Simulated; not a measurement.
Theory: DFT PBE, scalar-relativistic, plane waves, PAW. All cells share a 420 eV cutoff and Γ-centred k meshes spaced about 0.3 Å⁻¹ or finer (0.25 for metals, 2π included). No spin polarisation.

These are static total energies at zero pressure.

Two forms of Tl₂CdGeTe₄ were relaxed alike.

A.

```yaml
crystal:
  lattice:
    - [-4.31340, 4.31340, 3.59949]
    - [4.31340, -4.31340, 3.59949]
    - [4.31340, 4.31340, -3.59949]
  atoms:
    - { symbol: Tl, position: [0.50000, 0.00000, 0.50000] }
    - { symbol: Tl, position: [0.00000, 0.50000, 0.50000] }
    - { symbol: Cd, position: [0.00000, 0.00000, 0.00000] }
    - { symbol: Ge, position: [0.50000, 0.50000, 0.00000] }
    - { symbol: Te, position: [0.89637, 0.55208, 0.00000] }
    - { symbol: Te, position: [0.44792, 0.44792, 0.34429] }
    - { symbol: Te, position: [0.10363, 0.10363, 0.65571] }
    - { symbol: Te, position: [0.55208, 0.89637, 0.00000] }
```

B.

```yaml
crystal:
  lattice:
    - [-4.11627, 4.11627, 4.42379]
    - [4.11627, -4.11627, 4.42379]
    - [4.11627, 4.11627, -4.42379]
  atoms:
    - { symbol: Tl, position: [0.00000, 0.00000, 0.00000] }
    - { symbol: Tl, position: [0.25000, 0.75000, 0.50000] }
    - { symbol: Cd, position: [0.75000, 0.25000, 0.50000] }
    - { symbol: Ge, position: [0.50000, 0.50000, 0.00000] }
    - { symbol: Te, position: [0.82162, 0.86849, 0.38376] }
    - { symbol: Te, position: [0.13151, 0.51527, 0.95313] }
    - { symbol: Te, position: [0.56214, 0.17838, 0.04687] }
    - { symbol: Te, position: [0.48473, 0.43786, 0.61624] }
```

Question: Which form is favoured at zero pressure, and by what margin per atom?

Answer: A is lower, by 54 meV/atom. A has space group I-42m (No. 121), 33.5 Å³/atom and a gap of 0.46 eV on its mesh; B has space group I-4 (No. 82), 37.5 Å³/atom and a gap of 1.00 eV. Counting Te atoms around Cd, Ge and Tl (those within 1.25 times the shortest such distance or 1.15 times the sum of covalent radii, 1.27 where that leaves under three; the shortest distance is added where it exceeds 1.18 times the sum of covalent radii; a slash parts the counts of unlike sites), A has Tl 8 from 3.6 Å, Cd 4, Ge 4 and B has Tl 4 from 3.4 Å/8 from 3.8 Å, Cd 4, Ge 4. The denser one is the lower, and pressure would at first widen the difference. Both come from trial cells of a structure search. A has the structure into which a measured cell (COD) relaxes.

Spin–orbit coupling, which can matter for Te and Tl, is left out. Kohn–Sham gaps at this level usually fall short of measured ones. The missing spin–orbit coupling can work the other way here. With atoms moved at random, B ended within 5 meV/atom of its own energy, in a cell of lower symmetry. With atoms moved at random, A came back.

Wall time of the runs, where recorded: PBE cell relaxation (4 runs, 8 atoms), 41 s to 4 min each on one thread; PBE phonon run, 17 min on 3 threads. They ran on AMD EPYC 9R45 (Zen 5). Launch command of the longest: `dft run input.yaml --threads 3 --pin off --max-ram 7680MiB --backend cpu --events-out ev --progress --plain --runs-dir out`. Each time covers all that its run computed. The hosts were shared with other jobs. The program was a development build.
